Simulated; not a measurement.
CuWO4: relaxation of cell and atoms with PBEsol

CuWO4:

```
W Cu O
1.0
     4.69640    0.00000    0.00000
     0.20748    4.86918    0.00000
     0.73154    0.13478    5.78104
W Cu O
2 2 8
Cartesian
  5.2777 1.4113 4.7722
  0.3577 3.5926 1.0088
  2.6622 1.1956 1.9534
  2.9732 3.8083 3.8276
  1.0932 0.2623 0.5573
  4.5422 4.7417 5.2237
  1.7404 0.5483 3.5501
  3.8950 4.4557 2.2309
  3.8228 2.1220 0.7116
  1.8127 2.8819 5.0694
  4.0892 2.1178 3.7253
  1.5463 2.8862 2.0557
```

- Program: an electronic-structure code
- Task: relaxation of cell and atoms
- Functional: PBEsol
- Potentials or basis: built-in PAW
- Cutoff: 420 eV (not typed: the program's choice for these potentials)
- k mesh: 6 × 6 × 5
- Occupations: fermi-dirac, width 0.05 eV
- Spin: no spin polarisation

The relaxed volume is 11.06 Å³/atom, the relaxed cell is a = 4.682 Å, b = 4.872 Å, c = 5.892 Å, α = 87.18°, β = 81.96°, γ = 86.61° and the space group after relaxing (to 0.05 Å) is P-1 (No. 2). The energy gained by relaxing is 31.6 meV/atom. The ionic steps are 13. The pressure after relaxing is 0.0 GPa and the largest force after relaxing is 0.004 eV/Å. The band gap on the k mesh is none (metal or under the smearing width).

Forces in eV/Å, atoms in the order of the input:
```
W    0.000 -0.001 -0.003
W    0.000  0.001  0.003
Cu   0.001 -0.001 -0.001
Cu  -0.001  0.001  0.001
O    0.001 -0.002 -0.001
O   -0.001  0.002  0.001
O   -0.001 -0.001  0.004
O    0.001  0.001 -0.004
O    0.000 -0.001  0.000
O    0.000  0.001  0.000
O    0.000  0.000  0.000
O    0.000  0.000  0.000
```

The path:
| step | energy change (eV) | largest force (eV/Å) | volume (Å³) |
| --- | --- | --- | --- |
| 1 | 0.0000 | 3.0204 | 132.20 |
| 2 | -0.2532 | 0.8750 | 131.37 |
| 3 | -0.3478 | 0.5042 | 131.00 |
| 4 | -0.3735 | 0.1545 | 131.40 |
| 5 | -0.3695 | 0.1512 | 132.97 |
| 6 | -0.3763 | 0.0408 | 132.38 |
| 7 | -0.3763 | 0.0325 | 132.42 |
| 8 | -0.3762 | 0.0182 | 132.45 |
| 9 | -0.3762 | 0.0027 | 132.47 |
| 10 | -0.3794 | 0.0025 | 132.47 |
| 11 | -0.3784 | 0.0135 | 132.71 |
| 12 | -0.3782 | 0.0038 | 132.76 |
| 13 | -0.3797 | 0.0038 | 132.76 |

Final structure:
```
CELL_PARAMETERS angstrom
4.68214 0.03877 0.03735
0.24705 4.86558 0.04679
0.77641 0.19427 5.83775
ATOMIC_POSITIONS crystal
W 0.98337 0.25350 0.82929
W 0.01663 0.74650 0.17071
Cu 0.50507 0.25342 0.34237
Cu 0.49493 0.74658 0.65763
O 0.21815 0.05290 0.08651
O 0.78185 0.94710 0.91349
O 0.27152 0.09365 0.61903
O 0.72848 0.90635 0.38097
O 0.78536 0.42895 0.12039
O 0.21464 0.57105 0.87961
O 0.75114 0.43054 0.64883
O 0.24886 0.56946 0.35117
```

Levels at points of the mesh, in eV from the Fermi level:
```tsv
k point	band 55	band 56	band 57	band 58	band 59	band 60
(0.00, 0.00, 0.00)	-1.04	-0.57	-0.48	-0.04	2.34	2.63
(0.00, -0.50, 0.00)	-0.90	-0.61	-0.30	0.50	2.64	2.65
(-0.50, 0.00, 0.00)	-0.77	-0.72	-0.28	0.44	2.51	2.54
(-0.50, -0.50, 0.00)	-0.71	-0.68	0.02	0.32	2.57	2.76
```

Run time: 7.2 min on 4 threads of Intel(R) Xeon(R) Processor @ 2.50GHz (Skylake/Cascade Lake), with other jobs on the host, peak memory 1 GiB.

Caveat: the plane-wave basis is chosen anew once the cell has moved, so the energies of steps on either side of that aren't comparable; the pressure holds a Pulay correction of +0.8 GPa for the finite cutoff; the run has no spin polarisation; semilocal functionals often make such compounds metallic where correlation or magnetic order opens a gap, which also shifts bond lengths; the PAW data sets come from PBE, with cores solved anew for the run's functional, which leaves a small shift of forces and pressure. Zero-point motion and thermal expansion aren't in these numbers.
